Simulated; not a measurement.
Runs of the program on MnO. Symmetry: Fm-3m, No. 225, cubic system. Conventional cell: a = 4.444 Å, b = 4.444 Å, c = 4.444 Å, α = 90.00°, β = 90.00°, γ = 90.00°. Mn (site symmetry m-3m) has 6 O at 2.22 Å as nearest neighbours. O (site symmetry m-3m) is surrounded by 6 Mn at 2.22 Å.

```tsv
spin	fixed moment (μB)	pressure (GPa)	moment (μB)
collinear, ferromagnetic start	2.0	-29.4	2.00
collinear, ferromagnetic start	5.0	5.1	5.00
collinear, ferromagnetic start	4.0	-12.5	4.00
collinear, ferromagnetic start	1.0	-24.8	1.00
collinear, program default start	0.0	-33.8	0.00
collinear, ferromagnetic start	6.0	38.0	6.00
collinear, ferromagnetic start	8.0	119.7	8.00
collinear, ferromagnetic start	3.0	(a)	3.00
```

Alike in all rows: task single point; level PBE; potentials or basis built-in PAW; cell as given; k mesh 9 × 9 × 9; cutoff (eV) 420; smearing fermi-dirac 0.05 eV.

Q: Estimate the missing entries.

A: (a) -23.2.

Caveats: the total moment is fixed, so each spin has its own Fermi level; the thresholds are loose for stress; a cell with one magnetic atom can't hold antiferromagnetic order, which such compounds often take (some runs); the pressure on the cell as given is tens of GPa (some runs).

Time and hardware: 8 timed runs behind this (PBE single point; inputs of 2 atoms) took 0.68 to 2.5 s of wall time each (median 1.1 s), on 2 threads of Arm Neoverse V2. Launch command: `dft run input.yaml --threads 2 --pin off --max-ram 5632MiB --backend cpu --events-out ev --progress --plain --runs-dir out`. The hosts were shared, so the times are rough. The program was a development build.
